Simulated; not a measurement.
A single layer of HfSeS after relaxation:

```
S Hf Se
1.0
     3.67538    0.00000    0.00000
    -1.83769    3.18297    0.00000
     0.00000    0.00000   32.07956
S Hf Se
1 1 1
Direct
  0.33333 0.66667 0.45271
  0.66667 0.33333 0.49638
  0.00000 0.00000 0.54734
```

Theory: DFT PBE+D3(BJ), scalar-relativistic, plane waves, PAW. Cutoff 420 eV; k points 9×9×1 on the computed 3-atom cell (Γ-centred); Gaussian smearing, width 0.02 eV; no spin polarisation. The sheet is isolated along c (Coulomb cut-off).

* Band gap on the sampled k points: 0.73 eV
* Least direct gap: 1.60 eV
* Ionisation potential from the Kohn-Sham band edge: 5.72 eV
* Electron affinity from the Kohn-Sham band edge: 4.99 eV
* Bader charges (e): S1 -1.09, Hf2 2.05, Se3 -0.96

Spin-orbit coupling is left out, which matters for the bands of heavy elements.

Run time: the PBE+D3(BJ) single point behind this (3 atoms in its input) needed 58 s on one thread (processor not recorded). The program was a development build.
